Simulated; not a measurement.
A run of the program:

The input input.yaml:

```yaml
crystal:
  lattice:
    - [0.0, 2.223, 2.223]
    - [2.223, 0.0, 2.223]
    - [2.223, 2.223, 0.0]
  atoms:
    - { symbol: Ta, position: [0.0, 0.0, 0.0] }
    - { symbol: C, position: [0.5, 0.5, 0.5] }
kpoints:
  mp_grid: { grid: [10, 10, 10] }
scf:
  occupations: { method: gaussian, width: 0.023 }
hamiltonian:
  xc: pbe
  pseudopotentials: { kind: all_electron, lapw: { basis_error: 0.001 } }
output:
  forces: true
  stress: true
  eigenvalues: true
```

Potentials or basis: all-electron LAPW, scalar-relativistic.

Launch:

```console
$ dft run input.yaml --threads 1 --pin off --max-ram 3072MiB --backend cpu --events-out ev --progress --plain --runs-dir out
```

Hardware: 1 thread of Arm Neoverse V1, on a shared host.

Estimate the wall time of this run.

Run time: 11 s on 1 thread of Arm Neoverse V1, with other jobs on the host, peak memory 0.32 GiB. Counts: scf iterations 8, plane waves 307, k points 47, bands 30.
